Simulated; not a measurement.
Crystal: MoPt2.

```
Pt Mo
1.0
    -1.37400    1.95750    4.11900
     1.37400   -1.95750    4.11900
     1.37400    1.95750   -4.11900
Pt Mo
2 1
Direct
  0.35300 0.35300 0.00000
  0.64700 0.64700 0.00000
  0.00000 0.00000 0.00000
```

- Program: an electronic-structure code
- Task: relaxation of cell and atoms
- Functional: PBEsol
- Dispersion: D3(BJ)
- Potentials or basis: built-in PAW
- Cutoff: 420 eV (not typed: the program's choice for these potentials)
- k mesh: 12 × 12 × 12
- Occupations: fermi-dirac, width 0.05 eV
- Spin: no spin polarisation

At the start: volume 14.77 Å³/atom.

Problem. How do energy, volume and symmetry change on relaxing?

Solution. It ends after 6 steps and the volume is 14.48 Å³/atom (-2.0 %); space group Immm (No. 71, to 0.05 Å).

The path:
```csv
step,energy change (eV),largest force (eV/Å),volume (Å³)
1,0.0000,4.9301,44.31
2,-0.4856,1.5636,42.31
3,-0.5706,0.2316,44.57
4,-0.6073,0.0209,43.42
5,-0.6073,0.0008,43.44
6,-0.6070,0.0008,43.44
```

Final structure:
```xyz
3
Lattice="-1.3630 1.9457 4.0953 1.3630 -1.9457 4.0953 1.3630 1.9457 -4.0953" Properties=species:S:1:pos:R:3 pbc="T T T"
Pt    0.0000    0.0000    2.7555
Pt    0.0000    0.0000    5.4351
Mo    0.0000    0.0000    0.0000
```

Caveat: the plane-wave basis is chosen anew once the cell has moved, so the energies of steps on either side of that aren't comparable; pairwise dispersion overbinds metals, which lowers pressure and volume; the PAW data sets come from PBE, with cores solved anew for the run's functional, which leaves a small shift of forces and pressure.

Timing: the PBEsol+D3(BJ) cell relaxation behind this (3 atoms in its input) took 51 s on 2 threads of AMD EPYC 7R43 (Zen 3), with a peak memory of 0.6 GiB. Command: `dft run input.yaml --threads 2 --pin off --max-ram 5632MiB --backend cpu --events-out ev --progress --plain --runs-dir out`. The host was shared, so the time is rough. The program was a development build.
